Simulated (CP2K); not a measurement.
# TaS2 (P-3m1) in CP2K: notebook, part 2 of 3

CP2K 2026.2.

## 3. Band structure, r2SCAN

Contents of tas2_bands.inp:

```
&GLOBAL
  PROJECT tas2_bands
  RUN_TYPE ENERGY_FORCE
  PRINT_LEVEL LOW
&END GLOBAL
&FORCE_EVAL
  METHOD QS
  STRESS_TENSOR ANALYTICAL
  &DFT
    BASIS_SET_FILE_NAME BASIS_MOLOPT_UZH
    POTENTIAL_FILE_NAME POTENTIAL_UZH
    &MGRID
      CUTOFF 675
      REL_CUTOFF 60
      NGRIDS 4
    &END MGRID
    &QS
      METHOD GPW
      EPS_DEFAULT 1.0E-10
    &END QS
    &KPOINTS
      SCHEME MONKHORST-PACK 9 9 5
      GAMMA_CENTERED T
      SYMMETRY T
      SYMMETRY_BACKEND SPGLIB
    &END KPOINTS
    &SCF
      SCF_GUESS ATOMIC
      EPS_SCF 1.0E-6
      MAX_SCF 100
      ADDED_MOS 15
      CHOLESKY OFF
      EPS_EIGVAL 1.0E-7
      &DIAGONALIZATION ON
        ALGORITHM STANDARD
      &END DIAGONALIZATION
      &MIXING ON
        METHOD BROYDEN_MIXING
        ALPHA 0.4
        BETA 1.5
        NBUFFER 8
      &END MIXING
      &SMEAR ON
        METHOD FERMI_DIRAC
        ELECTRONIC_TEMPERATURE [K] 580.226
      &END SMEAR
    &END SCF
    &XC
      &XC_FUNCTIONAL
        &MGGA_X_R2SCAN
        &END MGGA_X_R2SCAN
        &MGGA_C_R2SCAN
        &END MGGA_C_R2SCAN
      &END XC_FUNCTIONAL
    &END XC
    &PRINT
      &KPOINTS ON
      &END KPOINTS
      &MULLIKEN ON
      &END MULLIKEN
      &MO ON
        ENERGIES T
        OCCUPATION_NUMBERS T
        &EACH
          QS_SCF 0
        &END EACH
        ADD_LAST NUMERIC
      &END MO
      &BAND_STRUCTURE
        FILE_NAME bands.bs
        ADDED_MOS 4
        &KPOINT_SET
          UNITS B_VECTOR
          NPOINTS 6
          SPECIAL_POINT GAMMA 0.00000000 0.00000000 0.00000000
          SPECIAL_POINT M 0.50000000 0.00000000 0.00000000
          SPECIAL_POINT K 0.33333333 0.33333333 0.00000000
          SPECIAL_POINT GAMMA 0.00000000 0.00000000 0.00000000
          SPECIAL_POINT A 0.00000000 0.00000000 0.50000000
          SPECIAL_POINT L 0.50000000 0.00000000 0.50000000
          SPECIAL_POINT H 0.33333333 0.33333333 0.50000000
          SPECIAL_POINT A 0.00000000 0.00000000 0.50000000
        &END KPOINT_SET
        &KPOINT_SET
          UNITS B_VECTOR
          NPOINTS 6
          SPECIAL_POINT L 0.50000000 0.00000000 0.50000000
          SPECIAL_POINT M 0.50000000 0.00000000 0.00000000
        &END KPOINT_SET
        &KPOINT_SET
          UNITS B_VECTOR
          NPOINTS 6
          SPECIAL_POINT K 0.33333333 0.33333333 0.00000000
          SPECIAL_POINT H 0.33333333 0.33333333 0.50000000
        &END KPOINT_SET
      &END BAND_STRUCTURE
    &END PRINT
  &END DFT
  &SUBSYS
    &CELL
      A 3.3500000000 0.0000000000 0.0000000000
      B -1.6750000000 2.9011851027 0.0000000000
      C 0.0000000000 0.0000000000 5.8600000000
      PERIODIC XYZ
    &END CELL
    &COORD
      SCALED
      Ta  0.0000000000 0.0000000000 0.0000000000
      S   0.6666666667 0.3333333333 0.7500000000
      S   0.3333333333 0.6666666667 0.2500000000
    &END COORD
    &KIND Ta
      BASIS_SET TZVP-MOLOPT-SCAN-GTH-q13
      POTENTIAL GTH-SCAN-q13
    &END KIND
    &KIND S
      BASIS_SET TZVP-MOLOPT-SCAN-GTH-q6
      POTENTIAL GTH-SCAN-q6
    &END KIND
    &PRINT
      &ATOMIC_COORDINATES ON
      &END ATOMIC_COORDINATES
      &CELL ON
      &END CELL
    &END PRINT
  &END SUBSYS
  &PRINT
    &FORCES ON
    &END FORCES
    &STRESS_TENSOR ON
    &END STRESS_TENSOR
  &END PRINT
&END FORCE_EVAL
```

Potentials or basis: POTENTIAL_UZH Ta GTH-SCAN-q13, S GTH-SCAN-q6; TZVP-MOLOPT-SCAN-GTH basis.

Run with:

```sh
> OMP_NUM_THREADS=1 cp2k.psmp -i tas2_bands.inp -o tas2_bands.out
```

It converged, with:

```yaml
Free_energy: -2138.4456 eV
Pressure: 6.0 GPa
Largest_force: 0.784 eV/Å
Band_gap_on_the_k_mesh: none (metal or under the smearing width)
Mulliken_charges: Ta +0.37; S -0.19 e
```

Forces in eV/Å, atoms in the order of the input:
```
Ta   0.000  0.000  0.000
S    0.000  0.000 -0.784
S    0.000  0.000  0.784
```

Stress tensor (GPa, compression positive):
```
5.09 0.00 0.00
0.00 5.09 0.00
0.00 0.00 7.78
```

Levels at the corners of the path, in eV from the Fermi level:
| point | band 9 | band 10 | band 11 | band 12 | band 13 | band 14 | band 15 | band 16 |
| --- | --- | --- | --- | --- | --- | --- | --- | --- |
| Γ | -4.62 | -1.62 | -1.06 | -1.06 | 0.02 | 0.02 | 0.36 | 4.22 |
| M | -4.77 | -4.46 | -3.72 | -2.53 | -0.82 | 2.51 | 3.11 | 4.83 |
| K | -5.81 | -4.08 | -4.08 | -3.41 | 1.24 | 2.18 | 2.18 | 4.34 |
| Γ | -4.62 | -1.62 | -1.06 | -1.06 | 0.02 | 0.02 | 0.36 | 4.22 |
| A | -4.59 | -3.85 | -1.20 | -1.20 | -0.01 | -0.01 | 1.31 | 4.64 |
| L | -4.69 | -4.60 | -2.49 | -2.25 | -1.24 | 2.50 | 3.10 | 4.63 |
| H | -5.86 | -4.01 | -3.86 | -3.86 | 1.32 | 1.54 | 1.54 | 5.27 |
| A | -4.59 | -3.85 | -1.20 | -1.20 | -0.01 | -0.01 | 1.31 | 4.64 |
| L | -4.69 | -4.60 | -2.49 | -2.25 | -1.24 | 2.50 | 3.10 | 4.63 |
| M | -4.77 | -4.46 | -3.72 | -2.53 | -0.82 | 2.51 | 3.11 | 4.83 |
| K | -5.81 | -4.08 | -4.08 | -3.41 | 1.24 | 2.18 | 2.18 | 4.34 |
| H | -5.86 | -4.01 | -3.86 | -3.86 | 1.32 | 1.54 | 1.54 | 5.27 |

Caveat: Mulliken charges move with the basis; spin-orbit coupling is left out, which moves the levels of the heavy elements; the basis of atomic orbitals isn't converged, which shifts pressures, moduli and gaps.

## 4. Band structure, PBE

tas2_bands.inp, as its differences from that of step 3:

```diff
@@ -12,3 +12,3 @@
     &MGRID
-      CUTOFF 675
+      CUTOFF 450
       REL_CUTOFF 60
@@ -48,7 +48,3 @@
     &XC
-      &XC_FUNCTIONAL
-        &MGGA_X_R2SCAN
-        &END MGGA_X_R2SCAN
-        &MGGA_C_R2SCAN
-        &END MGGA_C_R2SCAN
+      &XC_FUNCTIONAL PBE
       &END XC_FUNCTIONAL
@@ -73,3 +69,3 @@
           UNITS B_VECTOR
-          NPOINTS 6
+          NPOINTS 8
           SPECIAL_POINT GAMMA 0.00000000 0.00000000 0.00000000
@@ -85,3 +81,3 @@
           UNITS B_VECTOR
-          NPOINTS 6
+          NPOINTS 8
           SPECIAL_POINT L 0.50000000 0.00000000 0.50000000
@@ -91,3 +87,3 @@
           UNITS B_VECTOR
-          NPOINTS 6
+          NPOINTS 8
           SPECIAL_POINT K 0.33333333 0.33333333 0.00000000
@@ -106,14 +102,13 @@
     &COORD
-      SCALED
       Ta  0.0000000000 0.0000000000 0.0000000000
-      S   0.6666666667 0.3333333333 0.7500000000
-      S   0.3333333333 0.6666666667 0.2500000000
+      S   1.6750000002 0.9670617008 4.3950000000
+      S   -0.0000000002 1.9341234019 1.4650000000
     &END COORD
     &KIND Ta
-      BASIS_SET TZVP-MOLOPT-SCAN-GTH-q13
-      POTENTIAL GTH-SCAN-q13
+      BASIS_SET TZVP-MOLOPT-PBE-GTH-q13
+      POTENTIAL GTH-PBE-q13
     &END KIND
     &KIND S
-      BASIS_SET TZVP-MOLOPT-SCAN-GTH-q6
-      POTENTIAL GTH-SCAN-q6
+      BASIS_SET TZVP-MOLOPT-PBE-GTH-q6
+      POTENTIAL GTH-PBE-q6
     &END KIND
@@ -124,2 +119,4 @@
       &END CELL
+      &SYMMETRY ON
+      &END SYMMETRY
     &END PRINT
```

Potentials or basis: POTENTIAL_UZH Ta GTH-PBE-q13, S GTH-PBE-q6; TZVP-MOLOPT-PBE-GTH basis.

Run with:

```sh
> OMP_NUM_THREADS=1 cp2k.psmp -i tas2_bands.inp -o tas2_bands.out
```

tas2_bands.out:

```text

 CP2K| version string:                                       CP2K version 2026.2
 CP2K| Input file name                                            tas2_bands.inp

 GLOBAL| Force Environment number                                              1
 GLOBAL| Basis set file name                                    BASIS_MOLOPT_UZH
 GLOBAL| Potential file name                                       POTENTIAL_UZH
 GLOBAL| MM Potential file name                                     MM_POTENTIAL
 GLOBAL| Coordinate file name                                      __STD_INPUT__
 GLOBAL| Method name                                                        CP2K
 GLOBAL| Project name                                                 tas2_bands
 GLOBAL| Run type                                                   ENERGY_FORCE
 GLOBAL| FFT library                                                       FFTW3
 GLOBAL| Diagonalization library                                       ScaLAPACK
 GLOBAL| Cholesky decomposition library                                ScaLAPACK
 GLOBAL| DGEMM library                                                      BLAS
 GLOBAL| Direct generalized diagonalization requested                          F
 GLOBAL| Matrix multiplication library                                 ScaLAPACK
 GLOBAL| Global print level                                                  LOW
 GLOBAL| Total number of message passing processes                             1
 GLOBAL| Number of threads for this process                                    1
 GLOBAL| CPU model name                                                  UNKNOWN

 CELL| Volume [angstrom^3]:                                            56.953165
 CELL| Vector a [angstrom]:       3.350     0.000     0.000   |a| =     3.350000
 CELL| Vector b [angstrom]:      -1.675     2.901     0.000   |b| =     3.350000
 CELL| Vector c [angstrom]:       0.000     0.000     5.860   |c| =     5.860000
 CELL| Angle (b,c), alpha [degree]:                                    90.000000
 CELL| Angle (a,c), beta  [degree]:                                    90.000000
 CELL| Angle (a,b), gamma [degree]:                                   120.000000
 CELL| Numerically orthorhombic:                                              NO
 CELL| Periodicity                                                           XYZ

 CELL_REF| Volume [angstrom^3]:                                        56.953165
 CELL_REF| Vector a [angstrom     3.350     0.000     0.000   |a| =     3.350000
 CELL_REF| Vector b [angstrom    -1.675     2.901     0.000   |b| =     3.350000
 CELL_REF| Vector c [angstrom     0.000     0.000     5.860   |c| =     5.860000
 CELL_REF| Angle (b,c), alpha [degree]:                                90.000000
 CELL_REF| Angle (a,c), beta  [degree]:                                90.000000
 CELL_REF| Angle (a,b), gamma [degree]:                               120.000000
 CELL_REF| Numerically orthorhombic:                                          NO
 CELL_REF| Periodicity                                                       XYZ

 GENERATE|  Preliminary Number of Bonds generated:                             0
 GENERATE|  Achieved consistency in connectivity generation.

 *******************************************************************************
 *******************************************************************************
 **            Copyright (C) by CP2K developers group (2000-2026)             **
 *******************************************************************************

 TOTAL NUMBERS AND MAXIMUM NUMBERS

  Total number of            - Atomic kinds:                                   2
                             - Atoms:                                          3
                             - Shell sets:                                     3
                             - Shells:                                        25
                             - Primitive Cartesian functions:                 14
                             - Cartesian basis functions:                     77
[... 121 lines left out ...]
    10 Broy./Diag. 0.40E+00     0.00009980       -78.7176576173  3.55E-04
    11 Broy./Diag. 0.40E+00     0.00001063       -78.7170106928  6.47E-04
    12 Broy./Diag. 0.40E+00     0.00001203       -78.7168176452  1.93E-04
    13 Broy./Diag. 0.40E+00     0.00000130       -78.7168133160  4.33E-06
    14 Broy./Diag. 0.40E+00     0.00000149       -78.7168340333 -2.07E-05
    15 Broy./Diag. 0.40E+00     0.00000047       -78.7168479968 -1.40E-05

  *** SCF run converged in    15 steps ***

  Electronic density on regular grids:        -25.0000000001       -0.0000000001
  Core density on regular grids:               24.9999999972       -0.0000000028
  Total charge density on r-space grids:       -0.0000000028
  Total charge density g-space grids:          -0.0000000028

  Overlap energy of the core charge distribution:               0.00000000359672
  Self energy of the core charge distribution:               -134.98234043852216
  Core Hamiltonian energy:                                     29.50978824884408
  Hartree energy:                                              38.19709859577301
  Exchange-correlation energy:                                -11.44085644605637
  Electronic entropic energy:                                  -0.00053796032228
  Fermi energy:                                                 0.29422024770270

  Total energy:                                               -78.71684799678489
  Total energy (extrapolated to T->0):                        -78.71657901662375

 MO| EIGENVALUES AND OCCUPATION NUMBERS FOR K POINT 1
 MO|
 MO|  Index      Eigenvalue [a.u.]        Eigenvalue [eV]             Occupation
 MO|      1              -2.225580             -60.561123               2.000000
 MO|      2              -1.016059             -27.648372               2.000000
 MO|      3              -1.008763             -27.449847               2.000000
 MO|      4              -1.003750             -27.313430               2.000000
 MO|      5              -0.201371              -5.479579               2.000000
 MO|      6              -0.173717              -4.727079               2.000000
[... 462 lines left out ...]
 MO|     27               0.888924              24.188840               0.000000
 MO|     28               0.899548              24.477956               0.000000
 MO| Sum:                                                              25.963116
 MO| E(Fermi):            0.294220 a.u.          8.006140 eV

 [... the levels of further k-points ...]

 !-----------------------------------------------------------------------------!
                     Mulliken Population Analysis

 #  Atom  Element  Kind  Atomic population                           Net charge
       1     Ta       1         12.922997                              0.077003
       2     S        2          6.038501                             -0.038501
       3     S        2          6.038501                             -0.038501
 # Total charge                             25.000000                 -0.000000

 !-----------------------------------------------------------------------------!

 KPOINTS| Band Structure Calculation
 KPOINTS| Number of k-point sets                                               3
 KPOINTS| Number of added MOs/bands                                            4
 KPOINTS| Number of k-points in set    1                                      57
 KPOINTS| In units of b-vector [2pi/Bohr]
 KPOINTS| Special point     1       GAMMA     0.000000     0.000000     0.000000
 KPOINTS| Special point     2           M     0.500000     0.000000     0.000000
 KPOINTS| Special point     3           K     0.333333     0.333333     0.000000
 KPOINTS| Special point     4       GAMMA     0.000000     0.000000     0.000000
 KPOINTS| Special point     5           A     0.000000     0.000000     0.500000
 KPOINTS| Special point     6           L     0.500000     0.000000     0.500000
 KPOINTS| Special point     7           H     0.333333     0.333333     0.500000
 KPOINTS| Special point     8           A     0.000000     0.000000     0.500000
 KPOINTS| Number of k-points in set    2                                       9
 KPOINTS| In units of b-vector [2pi/Bohr]
 KPOINTS| Special point     1           L     0.500000     0.000000     0.500000
 KPOINTS| Special point     2           M     0.500000     0.000000     0.000000
 KPOINTS| Number of k-points in set    3                                       9
 KPOINTS| In units of b-vector [2pi/Bohr]
 KPOINTS| Special point     1           K     0.333333     0.333333     0.000000
 KPOINTS| Special point     2           H     0.333333     0.333333     0.500000

 ENERGY| Total FORCE_EVAL ( QS ) energy [hartree]            -78.716850907280843

 FORCES| Atomic forces [hartree/bohr]
 FORCES|   Atom     x               y               z               |f|
 FORCES|      1  2.85027061E-09 -2.69681723E-08 -2.68621757E-08   3.81704446E-08
 FORCES|      2 -1.68352860E-09  4.45542439E-08 -2.18553906E-02   2.18553906E-02
 FORCES|      3 -1.16683316E-09 -1.75859573E-08  2.18554174E-02   2.18554174E-02
 FORCES| Sum    -9.11467428E-14  1.14383823E-13 -8.32485469E-12
 FORCES| Total atomic force                                       8.32613939E-12

 STRESS| Analytical stress tensor [bar]
 STRESS|                        x                   y                   z
 STRESS|      x        6.56721373235E+04  -4.37448360599E-03   6.88473437319E-04
 STRESS|      y       -4.37448360599E-03   6.56717311094E+04   2.38769311353E-01
 STRESS|      z        6.88473437319E-04   2.38769311353E-01   1.13525294028E+05
 STRESS| 1/3 Trace                                             8.16230541538E+04
 STRESS| Determinant                                           4.89612222266E+14

 STRESS| Eigenvectors and eigenvalues of the analytical stress tensor [bar]
 STRESS|                        1                   2                   3
 STRESS| Eigenvalues   6.56717310611E+04   6.56721373706E+04   1.13525294030E+05
 STRESS|      x           0.010767036713      0.999942033780      0.000000014387
 STRESS|      y           0.999942033768     -0.010767036713      0.000004989583
 STRESS|      z          -0.000004989448      0.000000039337      0.999999999988
```

Results:

| Item | Value |
| --- | --- |
| Free energy | -2141.9944 eV |
| Pressure | 8.2 GPa |
| Largest force | 1.124 eV/Å |
| Band gap on the k mesh | none (metal or under the smearing width) |
| Mulliken charges | Ta +0.08; S -0.04 e |

Forces in eV/Å, atoms in the order of the input:
```
Ta   0.000  0.000  0.000
S    0.000  0.000 -1.124
S    0.000  0.000  1.124
```

Stress tensor (GPa, compression positive):
```
 6.57  0.00  0.00
 0.00  6.57  0.00
 0.00  0.00 11.35
```

Levels at the corners of the path, in eV from the Fermi level:
```
point  band 9  band 10  band 11  band 12  band 13  band 14  band 15  band 16
    Γ   -4.29    -1.42    -0.87    -0.87     0.04     0.04     0.31     4.10
    M   -4.52    -4.12    -3.49    -2.32    -0.80     2.47     3.03     4.62
    K   -5.53    -3.83    -3.83    -3.20     1.17     2.12     2.12     4.20
    Γ   -4.29    -1.42    -0.87    -0.87     0.04     0.04     0.31     4.10
    A   -4.27    -3.61    -1.00    -1.00     0.01     0.01     1.26     4.53
    L   -4.40    -4.25    -2.29    -2.05    -1.24     2.46     3.02     4.53
    H   -5.50    -3.79    -3.57    -3.57     1.25     1.46     1.46     5.12
    A   -4.27    -3.61    -1.00    -1.00     0.01     0.01     1.26     4.53
    L   -4.40    -4.25    -2.29    -2.05    -1.24     2.46     3.02     4.53
    M   -4.52    -4.12    -3.49    -2.32    -0.80     2.47     3.03     4.62
    K   -5.53    -3.83    -3.83    -3.20     1.17     2.12     2.12     4.20
    H   -5.50    -3.79    -3.57    -3.57     1.25     1.46     1.46     5.12
```

Caveat: Mulliken charges move with the basis; spin-orbit coupling is left out, which moves the levels of the heavy elements; this functional lacks dispersion, which binds the layers, so the pressure and a relaxed spacing across them are unreliable; the basis of atomic orbitals isn't converged, which shifts pressures, moduli and gaps; forces of over 1 eV/Å show positions far from the minimum, so gaps and moduli don't describe the material at rest.

(Continued in part 3 of 3.)
